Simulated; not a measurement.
The system is TiPt.

```
CELL_PARAMETERS angstrom
3.19200 0.00000 0.00000
0.00000 3.19200 0.00000
0.00000 0.00000 3.19200
ATOMIC_POSITIONS crystal
Pt 0.00000 0.00000 0.00000
Ti 0.50000 0.50000 0.50000
```

| Quantity | Value |
| --- | --- |
| Program | unnamed code |
| Task | relaxation of cell and atoms |
| Functional | revPBE |
| Dispersion | D4 |
| Potentials or basis | built-in PAW |
| Cutoff | 420 eV (not typed: the program's choice for these potentials) |
| k mesh | 8 × 8 × 8 |
| Occupations | fermi-dirac, width 0.05 eV |
| Spin | no spin polarisation |

At the start: volume 16.26 Å³/atom.

Q: Where does the relaxation end?

A: It ends after 6 steps and the volume is 15.70 Å³/atom (-3.5 %); space group Pm-3m (No. 221, to 0.05 Å).

The path:
```csv
step,energy change (eV),largest force (eV/Å),volume (Å³)
1,0.0000,0.0000,32.52
2,-0.0231,0.0000,31.49
3,-0.0233,0.0000,31.38
4,-0.0229,0.0000,31.38
5,-0.0229,0.0000,31.39
6,-0.0229,0.0000,31.39
```

Final structure:
```
CELL_PARAMETERS angstrom
3.15452 0.00000 0.00000
0.00000 3.15452 0.00000
0.00000 0.00000 3.15452
ATOMIC_POSITIONS crystal
Pt 0.00000 0.00000 0.00000
Ti 0.50000 0.50000 0.50000
```

Caveat: the plane-wave basis is chosen anew once the cell has moved, so the energies of steps on either side of that aren't comparable; pairwise dispersion overbinds metals, which lowers pressure and volume; the PAW data sets come from PBE, with cores solved anew for the run's functional, which leaves a small shift of forces and pressure.

Cost: the revPBE+D4 cell relaxation behind this (2 atoms in its input) took 18 s of wall time on 2 threads of Intel Xeon at 2.5 GHz (Skylake/Cascade Lake), with a peak memory of 0.36 GiB. The command was `dft run input.yaml --threads 2 --pin off --max-ram 5632MiB --backend cpu --events-out ev --progress --plain --runs-dir out`. The host was shared, and the program was a development build.
